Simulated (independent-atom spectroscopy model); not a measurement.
# NbTl₃Se₄: microprobe k-ratios

Material: NbTl₃Se₄, density 6.735 g/cm³ (from a DFT-relaxed cell). Simulated microprobe data: single-scattering Monte Carlo (8000 tracks, Dirac elastic cross sections, Joy-Luo stopping), k-ratios against notional pure-element standards, absorption on the way out, no fluorescence or Coster-Kronig feeding. H to Be give no line.

Beam 20 keV at normal incidence, take-off angle 40°.

```csv
line,mass share (%),k-ratio,k / mass fraction,escaping fraction,mean depth (nm)
Nb Lα,9.1,0.0747,0.82,0.57,430
Tl Mα,60.0,0.496,0.83,0.60,430
Se Lα,30.9,0.232,0.75,0.45,450
```

Run: 0.78 s of CPU time on 1 thread of Intel(R) Xeon(R) Processor @ 2.60GHz (shared host), peak memory 0.87 GiB. The time includes the standards where they had not yet been cached.
